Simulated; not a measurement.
**Electric field gradients in NaNbO₃**

The calculation used DFT PBE, scalar-relativistic, plane waves, PAW. Plane waves to 420 eV; Γ-centred k mesh 8×8×8; fixed occupations. No spin polarisation.

Equilibrium structure at this level:
```yaml
crystal:
  lattice:
    - [3.97616, 0.00000, 0.00000]
    - [0.00000, 3.97616, 0.00000]
    - [0.00000, 0.00000, 3.97616]
  atoms:
    - { symbol: Na, position: [0.00000, 0.00000, 0.00000] }
    - { symbol: Nb, position: [0.50000, 0.50000, 0.50000] }
    - { symbol: O, position: [0.50000, 0.50000, 0.00000] }
    - { symbol: O, position: [0.00000, 0.50000, 0.50000] }
    - { symbol: O, position: [0.50000, 0.00000, 0.50000] }
```

Spin–orbit coupling is left out, which matters for gradients at heavy nuclei.

Problem. Give V_zz (10²¹ V/m²) and the asymmetry η at each distinct site.

Solution.
| atom | V_zz | η |
| --- | --- | --- |
| Na (atom 1) | 0.000 | zero by symmetry |
| Nb (atom 2) | 0.000 | zero by symmetry |
| O (atom 3) | 0.922 | 0.00 |

Symmetry holds off the tilts and polar distortions that many cubic perovskites undergo.

Cost: 1 run of about 0.093 core-minutes, on Arm Neoverse N1 (shared hosts).